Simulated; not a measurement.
# YN: energy along a strain

YN, Fm-3m, a = 4.877 Å (as given, not relaxed at this level: -2.1 GPa). The program: PBEsol, PAW, 420 eV, Γ-centred 12×12×12 mesh on 2 atoms, Gaussian smearing 0.03 eV; no spin polarisation. Cell vectors (Å): 0.000 2.438 2.438; 2.438 0.000 2.438; 2.438 2.438 0.000. The cell is strained by x per cent times the pattern (0 0 0 0 1 0) in the order xx yy zz yz xz xy (engineering shears), with fractional coordinates held. y is the free energy over the start, V0 = 14.500 Å³/atom. Symmetry makes y even in x.

| x (%) | y (meV/atom) |
| --- | --- |
| -6.00 | ? |
| -3.00 | 5.08 |
| 0.00 | 0.00 |
| 0.75 | 0.32 |
| 1.50 | 1.27 |
| 2.25 | 2.86 |
| 3.75 | 7.93 |
| 4.50 | 11.41 |
| 5.25 | 15.54 |

Question: Fit y = c2 x² + c4 x⁴ to the other rows, get the stiffness along the pattern, and predict the missing energy.

Answer: Least squares on the rows shown. y = 0.56421 x² − 1.9131×10⁻⁵ x⁴. The clamped-ion stiffness p·C·p = 2 × 5.642 eV × 160.2 / 14.500 Å³ = 125 GPa, which is C55 in these axes (C44 of the cubic crystal) (second derivative at the start, which stands under stress). At x = -6.00 the fit asked for gives 20.29 meV/atom. The run gave 20.28 meV/atom, so the fit is 0.01 meV/atom too high, a small miss on the scale of the series. Note that the gap is closed there and open in the run one row down.

Time and hardware: 9 of the runs behind this (PBEsol single point; inputs of 2 atoms) needed 1.6 to 6.3 s of wall time each (median 4.8 s), on one thread of Arm Neoverse V1. Launch command: `dft run input.yaml --threads 1 --pin off --max-ram 2560MiB --backend cpu --events-out ev --progress --plain --runs-dir out`. The hosts were shared with other jobs. The program was a development build.
